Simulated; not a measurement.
# ¹⁷O NMR of the central transition in NaBS2O8

Cell: a computed structure from the Materials Project (it need not be an observed phase), atoms as given.

Space group P2/c (No. 13); a = 5.5528, b = 7.6875, c = 7.8860 Å, β = 108.67°.

```csv
site,Wyckoff,site symmetry,x,y,z
Na,2f,2,0.5000,0.5670,0.7500
B,2e,2,0.0000,0.9581,0.2500
S,4g,1,0.1298,0.2232,0.4962
O9,4g,1,0.8732,0.2850,0.4176
O13,4g,1,0.1788,0.0609,0.3940
O17,4g,1,0.1736,0.1538,0.6877
O21,4g,1,0.3349,0.3434,0.5107
```

One atom of each set is listed.

The numbers come from a DFT calculation (r2SCAN, plane waves and PAW, scalar-relativistic, 500 eV cutoff, Γ-centred 5×3×4 k-points, Fermi–Dirac smearing 0.02 eV).

¹⁷O has I = 5/2 and Q = -25.58 mb (Pyykkö 2018); at 14.1 T its Larmor frequency is ν₀ = 81.4 MHz. Only the quadrupole interaction is simulated: positions count from each site's isotropic chemical shift, and J coupling is left out, as are shift anisotropy and dipolar coupling, which fast spinning averages.

Q: What does the ¹⁷O spectrum (fast magic-angle spinning) show for each site?

A: 

```
site                               first shell  C_Q (MHz)     η  P_Q (MHz)  δ_QIS (ppm)  breadth (kHz)
  O9        1 S at 1.44 Å; also 1 Na at 2.36 Å      -7.95  0.05       7.96        -57.3           10.1
 O13  1 B at 1.48 Å, 1 S at 1.56 Å, angle 130°      -10.2  0.36       10.4        -97.9           18.4
 O17  1 B at 1.49 Å, 1 S at 1.55 Å, angle 127°      -10.0  0.41       10.3        -96.3           18.2
 O21   1 S at 1.44 Å; also 2 Na at 2.50–2.60 Å      -8.27  0.13       8.29        -62.2           11.3
```

δ_QIS = −(ν_Q²/30ν₀²)[I(I+1) − 3/4](1 + η²/3) × 10⁶ ppm with ν_Q = 3|C_Q|/[2I(2I−1)]; it falls as 1/B₀² in ppm, and the breadth as 1/B₀ in kHz.

The broadest static pattern spans 53 kHz. The table holds for spinning faster than that; slower spinning leaves sidebands.

At O9 and O21 V_zz points along its bond to S (within 2°) in each case. At O13 V_zz runs parallel to the line that joins its two neighbours (within 12°).

The largest force is 0.5 eV/Å, so the atoms aren't at the calculated equilibrium and relaxing them would move these values.

Hardware: 1 thread of Intel Xeon Platinum 8375C CPU @ 2.90GHz (Ice Lake) (x86_64; 2 cores open to the job, memory cap 2.5 GiB, no GPU), a shared host with a load of 0.6 a core. Wall time 90 s, CPU time 90 s, peak memory 1.6 GiB.
